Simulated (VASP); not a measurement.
# CeO: single point with PBEsol

Crystal: CeO.

```
Ce O
1.0
     0.00000    2.48314    2.48314
     2.48314    0.00000    2.48314
     2.48314    2.48314    0.00000
Ce O
1 1
Direct
  0.98483 0.97972 0.02213
  0.49583 0.50469 0.50630
```

The cell comes from a database or a generator and needn't be the stable form of this composition.

```
Program                : VASP 6.6.1
Task                   : single point
Functional             : PBEsol
Potentials or basis    : VASP PAW PBE potentials, release 64 (Ce, O)
Cutoff                 : 520 eV
k mesh                 : 7 × 7 × 7
Occupations            : fermi-dirac, width 0.05 eV
Spin                   : collinear spin, typed start
Starting moments       : [1.0, 0.0] μB
Dipole correction      : no
Further INCAR settings : ALGO = Normal; EDIFF = 1e-07; NBANDS = 20
```

| Quantity | Value |
| --- | --- |
| Pressure | -4.4 GPa |
| Largest force | 0.618 eV/Å |
| Band gap on the k mesh | none (metal or under the smearing width) |
| Net moment | 0.00 μB per cell |
| Valence electrons inside the program's atomic spheres | Ce 9.80; O 4.96 |

Forces in eV/Å, atoms in the order of the input:
```
Ce   0.150 -0.080  0.595
O   -0.150  0.080 -0.595
```

Stress tensor (GPa, compression positive):
```
-4.55  0.00 -0.02
 0.00 -4.58  0.01
-0.02  0.01 -4.04
```

Levels at points of the mesh, in eV from the Fermi level:
Spin up:
```tsv
k point	band 6	band 7	band 8	band 9	band 10	band 11	band 12	band 13
(0.00, 0.00, 0.00)	-4.84	-4.83	-4.82	-0.23	0.80	0.81	0.82	0.82
```
Spin down:
```csv
k point,band 5,band 6,band 7,band 8,band 9,band 10,band 11,band 12,band 13,band 14
"(0.00, 0.00, 0.00)",-16.74,-4.84,-4.83,-4.82,-0.23,0.80,0.81,0.82,0.82,0.83
```

Wall time 2.7 min on 1 thread of AMD EPYC 9R45 96-Core Processor (Zen 5), on a shared host, peak memory 0.29 GiB.

Caveat: the magnetic or orbital state may not be the lowest; the PAW data sets were made with another functional, which shifts forces and pressure a little; spin-orbit coupling is left out, which moves the levels of the heavy elements; without U or exact exchange the f levels are misplaced, which can close gaps and shift moments and volumes. The state reached can hang on the start; a lower one may exist.
